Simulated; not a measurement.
# Orbital-resolved density of states of TePd

```
CELL_PARAMETERS angstrom
4.15210 0.00000 0.00000
-2.07605 3.59582 0.00000
0.00000 0.00000 5.67190
ATOMIC_POSITIONS crystal
Te 0.33333 0.66667 0.25000
Te 0.66667 0.33333 0.75000
Pd 0.00000 0.00000 0.00000
Pd 0.00000 0.00000 0.50000
```

Atoms are numbered in the order listed.

The cell is COD entry 9008909, as deposited and not checked against the literature; nothing was relaxed.

Spin polarisation is left out, and whether a magnetic state lies lower isn't shown here.

No spin–orbit coupling, which matters for the heavy atoms here.

Theory: DFT, PBE, all-electron LAPW, scalar-relativistic.

Sampling and basis: a Γ-centred 11×11×7 k mesh, Fermi–Dirac smearing of 0.08 eV, basis error target 1 meV/atom, no spin polarisation.

States per eV for one atom of each kind, in 0.4 eV bins named by their centres, from the Fermi level, projected on a minimal set of Löwdin-orthogonalised atomic shells; orbitals are real harmonics on the Cartesian axes, equal curves share a column, and empty bins are left out, as is all above 6.7 eV, near the top of the computed bands.

Pd3 4d:

```
# E all dz2 dxz=dyz dx2-y2=dxy
-12.7 0.01 0.00 0.00 0.00
-12.3 0.03 0.00 0.01 0.01
-11.9 0.18 0.00 0.05 0.04
-11.5 0.11 0.00 0.03 0.02
-6.7 0.02 0.01 0.01 0.00
-6.3 0.22 0.07 0.05 0.02
-5.9 0.51 0.10 0.08 0.13
-5.5 0.78 0.06 0.24 0.12
-5.1 1.11 0.11 0.31 0.19
-4.7 1.34 0.29 0.31 0.21
-4.3 1.97 0.75 0.26 0.36
-3.9 2.10 0.85 0.28 0.35
-3.5 1.52 0.40 0.27 0.29
-3.1 3.37 0.35 0.49 1.02
-2.7 3.19 0.33 0.47 0.96
-2.3 2.98 0.42 0.98 0.31
-1.9 1.18 0.27 0.26 0.19
-1.5 0.89 0.30 0.14 0.16
-1.1 0.69 0.22 0.12 0.11
-0.7 0.72 0.26 0.13 0.10
-0.3 0.30 0.05 0.07 0.06
0.1 0.35 0.02 0.10 0.06
0.5 0.31 0.03 0.08 0.06
0.9 0.33 0.03 0.07 0.08
1.3 0.32 0.02 0.09 0.07
1.7 0.15 0.00 0.05 0.03
2.1 0.01 0.00 0.00 0.00
3.3 0.01 0.01 0.00 0.00
3.7 0.02 0.01 0.00 0.00
4.1 0.03 0.01 0.00 0.01
4.5 0.02 0.01 0.00 0.01
4.9 0.01 0.00 0.00 0.00
5.3 0.01 0.00 0.00 0.00
5.7 0.01 0.00 0.00 0.00
6.1 0.01 0.00 0.00 0.00
6.5 0.01 0.00 0.00 0.00
```

Te1 5p:

```
# E all pz px=py
-13.1 0.02 0.01 0.01
-12.7 0.05 0.02 0.01
-12.3 0.06 0.02 0.02
-11.9 0.07 0.03 0.02
-11.5 0.02 0.01 0.00
-6.7 0.07 0.00 0.03
-6.3 0.78 0.15 0.31
-5.9 1.37 0.55 0.41
-5.5 0.89 0.25 0.32
-5.1 0.89 0.14 0.37
-4.7 0.90 0.21 0.34
-4.3 0.89 0.48 0.21
-3.9 1.17 0.38 0.40
-3.5 0.46 0.13 0.16
-3.1 0.12 0.02 0.05
-2.7 0.27 0.04 0.11
-2.3 0.27 0.06 0.10
-1.9 0.42 0.14 0.14
-1.5 0.55 0.23 0.16
-1.1 0.57 0.22 0.18
-0.7 0.65 0.27 0.19
-0.3 0.44 0.15 0.15
0.1 0.68 0.23 0.22
0.5 0.65 0.28 0.19
0.9 0.77 0.37 0.20
1.3 0.84 0.30 0.27
1.7 0.42 0.13 0.14
2.1 0.04 0.01 0.01
2.9 0.01 0.00 0.00
3.3 0.02 0.01 0.01
3.7 0.05 0.01 0.02
4.1 0.09 0.01 0.04
4.5 0.07 0.01 0.03
4.9 0.03 0.00 0.01
5.3 0.03 0.00 0.01
5.7 0.03 0.01 0.01
6.1 0.03 0.01 0.01
6.5 0.03 0.01 0.01
```

Te1 5s:

```
# E all
-13.5 0.05
-13.1 0.25
-12.7 0.45
-12.3 0.74
-11.9 1.92
-11.5 0.94
-11.1 0.07
-6.3 0.01
-5.9 0.02
-5.5 0.01
-5.1 0.01
-4.7 0.01
-4.3 0.02
-3.9 0.05
-3.5 0.01
-3.1 0.01
-2.7 0.02
-2.3 0.05
-1.9 0.03
-1.5 0.05
-1.1 0.06
-0.7 0.07
-0.3 0.03
0.1 0.03
0.5 0.02
0.9 0.02
1.3 0.01
```

Run time: the run behind this (4 atoms in its input) needed 95 s (wall time) on one thread (processor not recorded). The program was a development build.
